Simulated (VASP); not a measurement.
Crystal: YSb.

```
Y Sb
1.0
     0.00000    3.09500    3.09500
     3.09500    0.00000    3.09500
     3.09500    3.09500    0.00000
Y Sb
1 1
Direct
  0.50000 0.50000 0.50000
  0.00000 0.00000 0.00000
```

- Program: VASP 6.6.1
- Task: relaxation of cell and atoms
- Functional: LDA
- Potentials or basis: VASP PAW LDA potentials, release 64 (Y_sv, Sb)
- Cutoff: 600 eV
- k mesh: 10 × 10 × 10
- Occupations: methfessel-paxton, width 0.1 eV
- Spin: no spin polarisation

At the start: pressure -3.8 GPa; volume 29.65 Å³/atom.

Question: Where does the relaxation end?

Answer: Over 3 steps the energy falls by 22.1 meV/atom and the volume is 27.87 Å³/atom (-6.0 %); space group Fm-3m (No. 225, to 0.05 Å).

Step by step:
```
step  energy change (eV)  largest force (eV/Å)  pressure (GPa)  volume (Å³)
   1              0.0000                0.0000           -3.78        59.29
   2             -0.0233                0.0000            3.09        53.49
   3             -0.0442                0.0000           -0.02        55.75
```

Final structure:
```
CELL_PARAMETERS angstrom
0.00000 3.03205 3.03205
3.03205 0.00000 3.03205
3.03205 3.03205 0.00000
ATOMIC_POSITIONS crystal
Y 0.50000 0.50000 0.50000
Sb 0.00000 0.00000 0.00000
```

Timing: the LDA cell relaxation behind this (2 atoms in its input) took 46 s of wall time on one MPI rank of Intel Xeon 6975P-C (Granite Rapids). Command: `mpirun -np 1 vasp_std > vasp.out`. The host was shared, so the time is rough.
